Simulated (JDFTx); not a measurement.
A run of JDFTx 1.7.0 (patched build) is set up as follows.

The input TlBr.in:

```
lattice Cubic 7.5211099760
coords-type Lattice
ion Tl     0.0000000000     0.0000000000     0.0000000000 1
ion Br     0.5000000000     0.5000000000     0.5000000000 1

ion-species pseudo/Tl.upf
ion-species pseudo/Br.upf
elec-cutoff 31 248
elec-ex-corr hyb-HSE06
kpoint-folding 3 3 3
elec-smearing Fermi 0.0018374661
elec-n-bands 16
electronic-SCF nIterations 100 energyDiffThreshold 1e-07
electronic-minimize nIterations 30 energyDiffThreshold 1e-7
converge-empty-states yes
forces-output-coords Cartesian

dump-name run.$VAR
dump End Ecomponents EigStats BandEigs Kpoints Forces Stress ElecDensity Dtot KEdensity
```

Potentials or basis: PseudoDojo-SR-PBE-0.4.1-standard (Tl) + PseudoDojo-SR-PBE-0.5-standard (Br) with smoothed tails.

Run with:

```sh
$ jdftx -c 2 -i TlBr.in -o TlBr.out
```

Q: Predict the Loewdin charges.

A: Tl +0.25; Br -0.22 e.

Q: What does it give for the band gap on the k mesh?

A: 4.31 eV, direct.

Caveat: the k mesh is coarse (spacing up to 0.53 Å⁻¹), so the values aren't converged, least of all with exact exchange; this program's HSE differs a little from the usual definition; the hybrid runs on potentials with a model core; spin-orbit coupling is left out, which as a rule narrows the gap of such compounds by several tenths of an eV; an odd mesh through Γ misses points on the zone boundary, where band edges often lie.

Run time: a run of the HSE06 single point behind this (2 atoms in its input) needed 11 min of wall time on 2 threads of Intel Xeon 6975P-C (Granite Rapids). The host was shared, so the time is rough.
